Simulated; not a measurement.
# W2C: varying the input

Aim: change settings of a sound input for W2C at random, sound and unsound, see how each run ends, and step back from each failure until it runs.

Program: an electronic-structure code. Level of theory: DFT PBE, scalar-relativistic, plane waves, PAW for the reference; the trials change it, as their inputs show. These are calculated values, not measurements.

8 further runs of the same task are left out: 1 for a known fault of the program, 2 that didn't finish, 5 set aside as unsound or not needed.

## (1) The structure to begin with

Symmetry: P-3m1, No. 164, trigonal system. Conventional cell: a = 3.070 Å, b = 3.070 Å, c = 4.678 Å, α = 90.00°, β = 90.00°, γ = 120.00°. Around W (site symmetry 3m) lie 3 C at 2.13 Å. C (site symmetry -3m) has 6 W at 2.13 Å as nearest neighbours.

Structure file:

```cif
data_structure
_symmetry_space_group_name_H-M 'P-3m1'
_symmetry_Int_Tables_number 164
_cell_length_a 3.0700
_cell_length_b 3.0700
_cell_length_c 4.6784
_cell_angle_alpha 90.000
_cell_angle_beta 90.000
_cell_angle_gamma 120.000
_cell_volume 38.19
loop_
_atom_site_label
_atom_site_type_symbol
_atom_site_symmetry_multiplicity
_atom_site_Wyckoff_symbol
_atom_site_fract_x
_atom_site_fract_y
_atom_site_fract_z
_atom_site_occupancy
W1 W 2 d 0.33333 0.66667 0.74633 1
C1 C 1 a 0.00000 0.00000 0.00000 1
```

The structure comes from the Materials Project (structure only); it is used as listed.

## (2) The reference input

Input file input.yaml:

```yaml
crystal:
  lattice:
    - [3.070045642, 0.0, 0.0]
    - [-1.535022821, 2.6587375167, 0.0]
    - [0.0, 0.0, 4.678428]
  atoms:
    - { symbol: W, position: [0.33333333, 0.66666667, 0.746331] }
    - { symbol: W, position: [0.66666667, 0.33333333, 0.253669] }
    - { symbol: C, position: [0.0, 0.0, 0.0] }
basis:
  ecutwfc: 420
kpoints:
  mp_grid: { grid: [6, 6, 4] }
hamiltonian:
  xc: pbe
scf:
  occupations: { method: gaussian, width: 0.1 }
output:
  forces: true
  stress: true
  eigenvalues: true
```

It was run beforehand and gave: -7006.8257 eV/atom at zero smearing, pressure -1.88 GPa, largest force 0.172 eV/Å, no gap on the mesh, in 6 SCF cycles and 2.4 s.

These settings were drawn at random to show what each does; none of the numbers is a converged property of the crystal. Energies are extrapolated to zero smearing. Many trials also carry a cap on SCF cycles, which stays when other changes are undone.

## (3) Trial 1

Input file input.yaml:

```yaml
crystal:
  lattice:
    - [3.070045642, 0.0, 0.0]
    - [-1.535022821, 2.6587375167, 0.0]
    - [0.0, 0.0, 4.678428]
  atoms:
    - { symbol: W, position: [0.3333333333, 0.6666666667, 0.746331] }
    - { symbol: W, position: [0.6666666667, 0.3333333333, 0.253669] }
    - { symbol: C, position: [0.0, 0.0, 0.0] }
basis:
  ecutwfc: 420
kpoints:
  mp_grid: { grid: [3, 7, 2] }
  band_path: { path: [[0, 0, 0], [0.5, 0, 0], [0.5, 0.5, 0.5]], npoints: 4 }
hamiltonian:
  xc: pbe
scf:
  occupations: { method: gaussian, width: 0.1 }
output:
  forces: true
  stress: true
  eigenvalues: true
```

On the command line:

```bash
$ dft run input.yaml --threads 1 --pin off --max-ram 1331MiB --backend cpu --events-out ev --progress --plain --runs-dir out
```

What it wrote, cut to the lines that bear on the results:

```text
Warning: crystal.symmetry: narrowed to the stabiliser of the k-point mesh — unitary ops 12 → 2; excluded 10 operations that carry a point of the 3×7×2 mesh (shift [0, 0, 0]) off the mesh (the run samples exactly the mesh kpoints.mp_grid names, as under crystal.symmetry.detect: false, and [...]
Warning: RAYON_NUM_THREADS=1 ignored (pool sized by the plan → 1); use --threads N
[...]
Pseudopotentials: kind: paw
Pseudopotential: W, paw, valence charge 14, recommended cutoff 420 eV (normal), W.paw
Pseudopotential: C, paw, valence charge 4, recommended cutoff 420 eV (normal), C.paw
Functional definition: PBE
[...]
Crystal: 3 atoms, lattice volume = 38.187 Å³
Basis set: ecut = 420 eV, 735 PW (Γ), exchange–correlation on 48×48×64 points (8 copies of the dense FFT grid, shifted against one another)
Bands: 20, of which v1, the nominal top of the filled ones, is band 16 counted from 1 (15 counted from 0)
Symmetry: 2 space group operations
k-points: 22 of 42
[...]
SCF iter   1: F=—  HF=-21020.425090 eV  |F-HF|=—  |Δ(HF+E_count)|=         —  Δρ=7.42e-3  dr2=1.37e-2  ethr=1.77e-3  ⟨swp⟩=5.2  Hψ=2030  notcnv=0
[...]
SCF iter   6: F=-21020.423933 eV  HF=-21020.423933 eV  |F-HF|=8.51e-10  |Δ(HF+E_count)|=   1.48e-7  Δρ=1.02e-5  dr2=1.87e-8  ethr=3.13e-10  ⟨swp⟩=6.1  Hψ=2012  notcnv=0
[...]
NSCF: frozen V_eff on 9 k-points
SCF converged after 6 iterations
Free energy (F): -21020.423933 eV
[...]
E sigma→0 (E₀):  -21020.419614 eV
Entropy (-TS):   -0.008639 eV (-2.880 meV/atom)
Fermi energy:    21.594377 eV
[...]
--- Forces (eV/Å), atoms counted from 1 ---
  atom   1  W     -0.02412686    -0.50960706    -0.08714580
  atom   2  W      0.02412686     0.50960706     0.08714580
  atom   3  C      0.00000000     0.00000000     0.00000000
[...]
--- Stress (GPa, compression-positive) ---
        4.397979      -0.528239       0.043776
       -0.528239      -1.387828      -1.371296
        0.043776      -1.371297      -6.817258
  P = ⅓ Tr σ = -1.2690 GPa (-12.690 kbar)
--- Band table (eV; the first three rows and the last of 22) ---
  k-point 0: bands = ["-53.4083", "-53.3324", "-18.0985", "-17.5285", "-17.5095", "-17.3944", "-17.3750", "-17.2102", "6.7145", "12.9197", "15.8873", "15.9009", "17.3710", "19.8692", "19.9762", "19.9774", "20.2714", "20.2737", "21.8878", "21.8948"]
[...]
```

It took 3 s on 1 thread of an x86-64 CPU, shared host; peak memory 0.31 GiB.

The run converges in 6 SCF iterations on 22 irreducible k-points: energy 19.2 meV per atom above the reference, pressure -1.27 GPa, largest force 0.518 eV/Å, no gap on the mesh. It warns that the mesh lowers the symmetry.

## (4) Trial 2

Input file input.yaml:

```yaml
crystal:
  lattice:
    - [3.070045642, 0.0, 0.0]
    - [-1.535022821, 2.6587375167, 0.0]
    - [0.0, 0.0, 4.678428]
  atoms:
    - { symbol: W, position: [0.3333333333, 0.6666666667, 0.746331] }
    - { symbol: W, position: [0.6666666667, 0.3333333333, 0.253669] }
    - { symbol: C, position: [0.0, 0.0, 0.0] }
total_charge: -2
basis: {}
kpoints:
  mp_grid: { grid: [6, 6, 4] }
hamiltonian:
  xc: lda
scf:
  occupations: { method: fixed }
  max_iter: 300
output:
  forces: true
  stress: true
  eigenvalues: true
```

On the command line:

```bash
$ dft run input.yaml --threads 1 --pin off --max-ram 1331MiB --backend cpu --events-out ev --progress --plain --runs-dir out
```

What it wrote, cut to the lines that bear on the results:

```text
Warning: RAYON_NUM_THREADS=1 ignored (pool sized by the plan → 1); use --threads N
[...]
Pseudopotentials: kind: paw
Pseudopotential: W, paw, valence charge 14, recommended cutoff 420 eV (normal), W.paw
Pseudopotential: C, paw, valence charge 4, recommended cutoff 420 eV (normal), C.paw
Functional definition: SPW92
[...]
Crystal: 3 atoms, lattice volume = 38.187 Å³
Basis set: ecut = 420 eV, 735 PW (Γ)
Bands: 21, of which v1, the nominal top of the filled ones, is band 17 counted from 1 (16 counted from 0)
Symmetry: 12 space group operations
Space group: P-3m1 (ITA 164), of the structure as read, at distance tolerance 3.4e-5 Å
k-points: 24 of 144
[...]
SCF iter   1: F=—  HF=-20460.780144 eV  |F-HF|=—  |Δ(HF+E_count)|=         —  Δρ=1.02e-1  dr2=4.44e0  ethr=1.77e-3  ⟨swp⟩=4.5  Hψ=2183  notcnv=0  defer=24
[...]
SCF iter   8: F=-20458.966590 eV  HF=-20458.966590 eV  |F-HF|=3.73e-9  |Δ(HF+E_count)|=   1.19e-6  Δρ=7.90e-6  dr2=2.10e-8  ethr=2.94e-10  ⟨swp⟩=7.0  Hψ=2413  notcnv=0
WARN: a fill by count may have filled part of one level: at k-index 1 the highest filled band, 20.741218 eV, and the lowest empty band, 20.741218 eV, stand 3.553e-15 eV apart, within the solve's uncertainty, 3.162e-4 eV. If they are one level, whatever splits it, however little, can move [...]
SCF converged after 8 iterations
Free energy (F): -20458.966590 eV
[...]
E sigma→0 (E₀):  -20458.966590 eV
Fermi energy:    23.192291 eV
[...]
--- Forces (eV/Å), atoms counted from 1 ---
  atom   1  W      0.00000000    -0.00000000    -0.36552093
  atom   2  W     -0.00000000     0.00000000     0.36552093
  atom   3  C     -0.00000000     0.00000000     0.00000000
[...]
--- Stress (GPa, compression-positive) ---
      -50.363342       0.000000       0.000000
        0.000000     -50.363342      -0.000000
        0.000000      -0.000000     -35.450257
  P = ⅓ Tr σ = -45.3923 GPa (-453.923 kbar)
--- Band table (eV; the first three rows and the last of 24) ---
  k-point 0: bands = ["-53.0001", "-52.9183", "-17.8487", "-17.2304", "-17.2304", "-17.0874", "-17.0874", "-16.8939", "6.2232", "12.2872", "15.4370", "15.4370", "16.7129", "19.4806", "19.5913", "19.5913", "19.9376", "19.9376", "21.5407", "21.5407", "22.4497"]
[...]
```

Run time: 3.6 s. Hardware: 1 thread of an x86-64 CPU, shared host; peak memory 0.31 GiB.

The run converges in 8 SCF iterations on 24 irreducible k-points: pressure -45.39 GPa (with the neutralising background of the charged cell), largest force 0.366 eV/Å, no gap on the mesh. It warns that bands overlap at the filling.

## (5) Trial 3

Input file input.yaml:

```yaml
crystal:
  lattice:
    - [3.070045642, 0.0, 0.0]
    - [-1.535022821, 2.6587375167, 0.0]
    - [0.0, 0.0, 4.678428]
  atoms:
    - { symbol: W, position: [0.3333333333, 0.6666666667, 0.746331] }
    - { symbol: W, position: [0.6666666667, 0.3333333333, 0.253669] }
    - { symbol: C, position: [0.0, 0.0, 0.0] }
basis:
  ecutwfc: 240
kpoints:
  mp_grid: { grid: [6, 6, 4] }
hamiltonian:
  xc: pbe
scf:
  occupations: { method: fixed }
  max_iter: 82
output:
  forces: true
  stress: true
  eigenvalues: true
```

On the command line:

```bash
$ dft run input.yaml --threads 1 --pin off --max-ram 1331MiB --backend cpu --events-out ev --progress --plain --runs-dir out
```

What it wrote, cut to the lines that bear on the results:

```text
Warning: basis.ecutwfc = 240 eV is below the records' recommended 420 eV, and the density's cutoff is lower with it unless basis.ecutrho_ratio is high enough to keep the records' density cutoff: compare with a run at a higher cutoff
Warning: RAYON_NUM_THREADS=1 ignored (pool sized by the plan → 1); use --threads N
[...]
Pseudopotentials: kind: paw
Pseudopotential: W, paw, valence charge 14, recommended cutoff 420 eV (normal), W.paw
Pseudopotential: C, paw, valence charge 4, recommended cutoff 420 eV (normal), C.paw
Functional definition: PBE
[...]
Crystal: 3 atoms, lattice volume = 38.187 Å³
Basis set: ecut = 240 eV, 311 PW (Γ), exchange–correlation on 32×32×48 points (8 copies of the dense FFT grid, shifted against one another)
Bands: 20, of which v1, the nominal top of the filled ones, is band 16 counted from 1 (15 counted from 0)
Symmetry: 12 space group operations
Space group: P-3m1 (ITA 164), of the structure as read, at distance tolerance 3.4e-5 Å
k-points: 24 of 144
[...]
SCF iter   1: F=—  HF=-21017.788963 eV  |F-HF|=—  |Δ(HF+E_count)|=         —  Δρ=2.84e-2  dr2=1.18e-1  ethr=1.77e-3  ⟨swp⟩=3.9  Hψ=1993  notcnv=0  defer=31
[...]
SCF iter   8: F=-21017.755986 eV  HF=-21017.755986 eV  |F-HF|=4.12e-9  |Δ(HF+E_count)|=   9.25e-8  Δρ=4.34e-6  dr2=5.66e-9  ethr=3.13e-10  ⟨swp⟩=5.9  Hψ=1957  notcnv=0
WARN: a fill by count may have filled part of one level: at k-index 21 the highest filled band, 22.287323 eV, and the lowest empty band, 22.287323 eV, stand 7.105e-14 eV apart, within the solve's uncertainty, 3.162e-4 eV. If they are one level, whatever splits it, however little, can move [...]
SCF converged after 8 iterations
Free energy (F): -21017.755986 eV
[...]
E sigma→0 (E₀):  -21017.755986 eV
Fermi energy:    22.757505 eV
[...]
--- Forces (eV/Å), atoms counted from 1 ---
  atom   1  W      0.00000000    -0.00000000    -0.14869635
  atom   2  W      0.00000000     0.00000000     0.14869635
  atom   3  C     -0.00000000    -0.00000000     0.00000000
[...]
--- Stress (GPa, compression-positive) ---
        1.349713       0.000000      -0.000000
        0.000000       1.349713      -0.000000
        0.000000      -0.000000      -2.655382
  P = ⅓ Tr σ = 0.0147 GPa (0.147 kbar)
--- Band table (eV; the first three rows and the last of 24) ---
  k-point 0: bands = ["-53.7358", "-53.6604", "-18.2373", "-17.6489", "-17.6489", "-17.5500", "-17.5500", "-17.3702", "6.6682", "12.9466", "15.9876", "15.9876", "17.4252", "19.8907", "19.9803", "19.9803", "20.2650", "20.2650", "21.9694", "21.9694"]
[...]
```

Run time: 2.1 s. Hardware: 1 thread of an x86-64 CPU, shared host; peak memory 0.28 GiB.

The run converges in 8 SCF iterations on 24 irreducible k-points: energy 907 meV per atom above the reference, pressure 0.01 GPa, largest force 0.149 eV/Å, no gap on the mesh. It warns that bands overlap at the filling; that the cutoff lies under the recommended one.

(Part 1 of 2 ends here.)
